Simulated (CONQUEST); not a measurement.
Crystal: RbCl.

```
CELL_PARAMETERS angstrom
3.93597 0.00000 0.00000
0.00000 3.93597 0.00000
0.00000 0.00000 3.93597
ATOMIC_POSITIONS crystal
Rb 0.00000 0.00000 0.00000
Cl 0.50000 0.50000 0.50000
```

Measurements of this composition are mostly on another form, of space group No. 225.

- Program: CONQUEST 1.3
- Task: single point
- Functional: PBE
- Potentials or basis: PseudoDojo NC PBE, DZP, grid cutoff 120 Ha
- k mesh: 7 × 7 × 7
- Occupations: fermi-dirac, width 0.05 eV
- Spin: no spin polarisation

On this cell: pressure 0.7 GPa; largest force zero by symmetry; band gap on the k mesh 5.00 eV, indirect (least direct gap 5.06 eV).

The same run follows on a disturbed copy (atoms moved at random, drawn with an rms of 0.05 Å):

```
Rb Cl
1.0
     3.93597    0.00000    0.00000
     0.00000    3.93597    0.00000
     0.00000    0.00000    3.93597
Rb Cl
1 1
Direct
  0.99409 0.01004 0.99309
  0.51125 0.51469 0.49232
```

Problem. What changes?

Solution. The energy moves by +1.5 meV/atom; pressure 0.7 GPa; largest force 0.075 eV/Å; band gap on the k mesh 5.00 eV, indirect (least direct gap 5.06 eV).

Forces on the atoms (eV/Å):
```
Rb   0.070  0.017 -0.004
Cl  -0.073 -0.019  0.006
```

Caveats: an odd mesh through Γ misses points on the zone boundary, where band edges often lie; the basis of atomic orbitals isn't converged, which shifts pressures, moduli and gaps.

Cost: of two timed runs behind this (PBE single point), the shorter took 75 s of wall time and the longer 1.7 min, on one thread of Intel Xeon Platinum 8375C (Ice Lake). Launch command: `Conquest`. The hosts were shared with other jobs, which can slow a run.
